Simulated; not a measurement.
# Ca under changes of volume

One of the cells (43.632 Å³/atom); the others are scaled copies at fixed shape and fractional positions:

```
CELL_PARAMETERS angstrom
0.00000 2.79420 2.79420
2.79420 0.00000 2.79420
2.79420 2.79420 0.00000
ATOMIC_POSITIONS crystal
Ca 0.00000 0.00000 0.00000
```

* Program: an electronic-structure code
* Functional: r2SCAN
* Potentials or basis: all-electron LAPW, scalar-relativistic
* Cutoff: 79 eV (chosen from the basis error)
* Basis error allowed: 0.001 eV/atom
* k mesh: 8 × 8 × 8
* Occupations: fermi-dirac, width 0.05 eV
* Spin: no spin polarisation

```tsv
volume (Å³/atom)	energy over the lowest point (meV/atom)	pressure (GPa)
41.014	5.97	1.0
41.886	1.90	0.6
42.759	0.00	0.2
43.632	0.07	-0.2
44.504	1.98	-0.5
45.377	5.57	-0.8
46.250	?	?
```

**Question.** What does the run at 46.250 Å³/atom give?

**Answer.** Energy over the lowest point 10.72 meV/atom; pressure -1.1 GPa.

Worked out: A Birch-Murnaghan fit of order 3 (a polynomial in V^(-2/3)) to the other rows has its minimum at 43.16 Å³/atom with B0 = V·E''(V) = 17.4 GPa and B' = 3.1. It gives 10.71 meV/atom at 46.250 Å³/atom, against the run's 10.72, and -dE/dV = -1.1 GPa, against -1.1.

Energies are extrapolated to zero smearing.

Time and hardware: 7 timed runs behind this (r2SCAN single point) took 2 to 2.6 s of wall time each (median 2.1 s), on one thread of Arm Neoverse V1. Launch command: `dft run input.yaml --threads 1 --pin off --max-ram 3072MiB --backend cpu --events-out ev --progress --plain --runs-dir out`. The hosts were shared, and the program was a development build.
